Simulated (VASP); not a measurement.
# A VASP 6.6.1 single-point calculation on AgBr

INCAR

```
SIGMA = 0.02
NBANDS = 16
GGA = PE
LDAUTYPE = 2
LREAL = .FALSE.
LMAXMIX = 4
IBRION = -1
LDAU = .TRUE.
LASPH = .TRUE.
LDAUL = 2 -1
PREC = Accurate
NSW = 0
ISMEAR = -1
EDIFF = 1E-7
LDAUU = 2.0 0
ISIF = 2
LWAVE = .FALSE.
LDAUJ = 0 0
NELM = 120
LCHARG = .FALSE.
ENCUT = 250
```

KPOINTS

```
KPOINTS created by Atomic Simulation Environment
0
Gamma
8 8 8
0 0 0
```

POSCAR

```
Ag Br
 1.0000000000000000
     0.0000000000000000    2.8693309254999999    2.8927623000999998
     2.8693309254999999    0.0000000000000000    2.8927623000999998
     2.8693309254999999    2.8693309254999999    0.0000000000000000
 Ag  Br
   1   1
Cartesian
  0.0000000000000000  0.0000000000000000  0.0000000000000000
  2.8693309254999999  2.8693309254999999  2.8927623000999998
```

The recommended PBE PAW datasets give the neutral cell 18 valence electrons.

Command

```
mpirun -np 1 vasp_std
```

OSZICAR

```
N       E                     dE             d eps       ncg     rms          rms(c)
DAV:   1     0.546416379501E+02    0.54642E+02   -0.57526E+03  2152   0.539E+02
DAV:   2    -0.320514048935E+01   -0.57847E+02   -0.54869E+02  2416   0.151E+02
DAV:   3    -0.451088341561E+01   -0.13057E+01   -0.13043E+01  2264   0.235E+01
DAV:   4    -0.451589995365E+01   -0.50165E-02   -0.50164E-02  2464   0.161E+00
DAV:   5    -0.451594025885E+01   -0.40305E-04   -0.40305E-04  2288   0.136E-01    0.582E+00
DAV:   6    -0.443991399987E+01    0.76026E-01   -0.10277E-01  2344   0.476E+00    0.373E+00
DAV:   7    -0.443752355262E+01    0.23904E-02   -0.50766E-02  2216   0.161E+00    0.124E+00
DAV:   8    -0.443819200590E+01   -0.66845E-03   -0.49792E-03  2344   0.704E-01    0.186E-01
DAV:   9    -0.443823241406E+01   -0.40408E-04   -0.56789E-04  2336   0.220E-01    0.306E-02
DAV:  10    -0.443825725519E+01   -0.24841E-04   -0.20820E-05  2472   0.538E-02    0.213E-02
DAV:  11    -0.443826920415E+01   -0.11949E-04   -0.14729E-05  2144   0.289E-02    0.360E-03
DAV:  12    -0.443826917785E+01    0.26298E-07   -0.95845E-08  1824   0.291E-03
   1 F= -.44382692E+01 E0= -.44382692E+01  d E =-.202297E-11
```

Standard output (part)

```
POSCAR found type information on POSCAR AgBr
 POSCAR found :  2 types and       2 ions
 LDA part: xc-table for (Slater+PW92), standard interpolation
 POSCAR, INCAR and KPOINTS ok, starting setup
 WAVECAR not read
 entering main loop
```

From OUTCAR

```
k-points           NKPTS =     59   k-points in BZ     NKDIM =     59   number of bands    NBANDS=     16

   NELECT =      18.0000    total number of electrons

   dimension x,y,z NGX =    24 NGY =   24 NGZ =   24
   dimension x,y,z NGXF=    48 NGYF=   48 NGZF=   48

  energy-cutoff  :      250.00
  volume of cell :       47.63
      direct lattice vectors                 reciprocal lattice vectors
     0.000000000  2.869330925  2.892762300    -0.174256652  0.174256652  0.172845173
     2.869330925  0.000000000  2.892762300     0.174256652 -0.174256652  0.172845173
     2.869330925  2.869330925  0.000000000     0.174256652  0.174256652 -0.172845173

 k-points in reciprocal lattice and weights: KPOINTS created by Atomic Simulation Env
   0.00000000  0.00000000  0.00000000       0.002
   0.12500000 -0.00000000  0.00000000       0.016
   0.25000000 -0.00000000  0.00000000       0.016
   0.37500000 -0.00000000  0.00000000       0.016
   0.50000000 -0.00000000  0.00000000       0.008
   0.12500000  0.12500000  0.00000000       0.004
   0.25000000  0.12500000  0.00000000       0.016
   0.37500000  0.12500000  0.00000000       0.016
   ...

 E-fermi :   3.7027

 k-point     1 :       0.0000    0.0000    0.0000
  band No.  band energies     occupation
      1     -11.5185      2.00000
      2       0.1021      2.00000
      3       0.1076      2.00000
      4       0.1267      2.00000
      5       0.1439      2.00000
      6       0.1439      2.00000
      7       1.6024      2.00000
      8       1.6024      2.00000
      9       1.6299      2.00000
     10       4.2456      0.00000
     11      13.3381      0.00000
     12      13.3668      0.00000
     13      13.3668      0.00000
     14      14.7017      0.00000
     15      15.2277      0.00000
     16      15.4167      0.00000

 k-point     2 :       0.1250   -0.0000    0.0000
  band No.  band energies     occupation
      1     -11.4594      2.00000
      2      -0.1641      2.00000
      3      -0.1518      2.00000
      4      -0.0299      2.00000
      5       0.1699      2.00000
      6       0.1782      2.00000
      7       1.0931      2.00000
      8       1.9380      2.00000
      9       1.9429      2.00000
     10       5.0783      0.00000
     11      12.0689      0.00000
     12      12.9983      0.00000
     13      13.0664      0.00000
     14      14.3846      0.00000
     15      14.4434      0.00000
     16      14.8820      0.00000

 k-point     3 :       0.2500   -0.0000    0.0000
  band No.  band energies     occupation
      1     -11.3105      2.00000
      2      -0.7499      2.00000
      3      -0.5988      2.00000
      4      -0.5767      2.00000
      5       0.2682      2.00000
      6       0.2728      2.00000
      7       0.7889      2.00000
      8       2.5263      2.00000
      9       2.5449      2.00000
     10       6.4228      0.00000
     11      10.6880      0.00000
     12      11.7234      0.00000
     13      11.8161      0.00000
     14      14.6546      0.00000
     15      14.8234      0.00000
     16      14.8348      0.00000

 ...

  Total        0.3828024      0.3828024      0.2933828      0.0000000     -0.0000000      0.0000000
  in kB       12.8760065     12.8760065      9.8682758      0.0000000     -0.0000000      0.0000000
  external PRESSURE =      11.8734296 kB  Pullay stress =       0.0000000 kB

 POSITION                                       TOTAL-FORCE (eV/Angst)
 -----------------------------------------------------------------------------------
      0.00000      0.00000      0.00000         0.000000     -0.000000      0.000000
      2.86933      2.86933      2.89276        -0.000000      0.000000     -0.000000
 -----------------------------------------------------------------------------------
    total drift:                                0.000000     -0.000000     -0.000000

  FREE ENERGIE OF THE ION-ELECTRON SYSTEM (eV)
  ---------------------------------------------------
  free  energy   TOTEN  =        -4.4382691779 eV

  energy  without entropy=       -4.4382691779  energy(sigma->0) =       -4.43826918
```

It converged. Results: gap between bands v and c on the k mesh 0.99 eV; least direct gap on the k mesh 2.62 eV; pressure 1.2 GPa. Band v is the last that the valence electrons fill when counted band by band, and c is the next.

On sound settings PBE gives a gap of 0.65 eV on its mesh and a pressure of 1.9 GPa for the intended cell.

The run took about 10 s on one core of a shared host (Intel Xeon Platinum 8488C) and held 0.14 GiB at most.
